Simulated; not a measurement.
Runs of the program on AlPt. Symmetry: Pm-3m, No. 221, cubic system. The conventional cell has a = 3.092 Å, b = 3.092 Å, c = 3.092 Å, α = 90.00°, β = 90.00°, γ = 90.00°. Around Pt (site symmetry m-3m) lie 8 Al at 2.68 Å. Al (site symmetry m-3m) is surrounded by 8 Pt at 2.68 Å. Measurements of this composition are mostly on another form, of space group No. 198.

| task | level | potentials or basis | k mesh | cutoff (eV) | basis error allowed | pressure (GPa) | V0 of scaled cells (Å³/atom) | B0 (GPa) |
| --- | --- | --- | --- | --- | --- | --- | --- | --- |
| band structure | PBEsol | all-electron LAPW, inner shells corrected to Dirac's equation | 9 × 9 × 9 | 229 | 0.001 eV/atom | (b) | - | - |
| equation of state | r2SCAN | all-electron LAPW, scalar-relativistic | 9 × 9 × 9 | - | 0.001 eV/atom | - | 14.42 | (c) |
| equation of state | PBEsol | all-electron LAPW, scalar-relativistic | 9 × 9 × 9 | - | 0.001 eV/atom | - | 14.33 | 202 |
| band structure | LDA | all-electron LAPW, scalar-relativistic | 9 × 9 × 9 | 230 | 0.001 eV/atom | -9.8 | - | - |
| band structure | BLYP | all-electron LAPW, scalar-relativistic | 9 × 9 × 9 | 229 | 0.001 eV/atom | 6.9 | - | - |
| band structure | PBEsol | all-electron LAPW, scalar-relativistic | 7 × 7 × 7 | 229 | 0.001 eV/atom | -5.9 | - | - |
| band structure | r2SCAN | all-electron LAPW, scalar-relativistic | 9 × 9 × 9 | 229 | 0.001 eV/atom | -4.6 | - | - |
| band structure | PBEsol | all-electron LAPW, non-relativistic | 9 × 9 × 9 | 229 | 0.001 eV/atom | 10.9 | - | - |
| equation of state | LDA | all-electron LAPW, scalar-relativistic | 9 × 9 × 9 | - | 0.001 eV/atom | - | (a) | 213 |
| single point | PBEsol | all-electron LAPW, scalar-relativistic | 9 × 9 × 9 | 229 | 0.001 eV/atom | -5.7 | - | - |
| band structure | PBEsol | all-electron PAW datasets made for the crystal | 9 × 9 × 9 | 260 | - | -5.7 | - | - |
| equation of state | PBEsol | all-electron LAPW, scalar-relativistic | 9 × 9 × 9 | - | 0.0005 eV/atom | - | 14.33 | 202 |

Alike in all rows: no spin polarisation; cell as given; smearing fermi-dirac 0.05 eV.

Question: Fill in the values left out.

Answer: (a) 14.03; (b) -5.6; (c) 204.

Caveats: the k mesh is thin for a metal, which can move the energy by tens of meV per atom (some runs); relativity is left out, which matters for the heavier elements (some runs).

Not every run made on this cell is shown here.

Timing: 12 timed runs behind this (inputs of 2 atoms) took 7.5 to 71 s of wall time each (median 11 s), on one thread of various AMD EPYC, Arm Neoverse and Intel Xeon processors. Among them: LDA band structure, 9.2 s; PBEsol band structure (4 runs), 7.5 to 11 s each; r2SCAN band structure, 11 s; BLYP band structure, 13 s; LDA equation of state, 69 s; r2SCAN equation of state, 71 s. Each time covers all that its run computed. The hosts were shared, and the program was a development build.
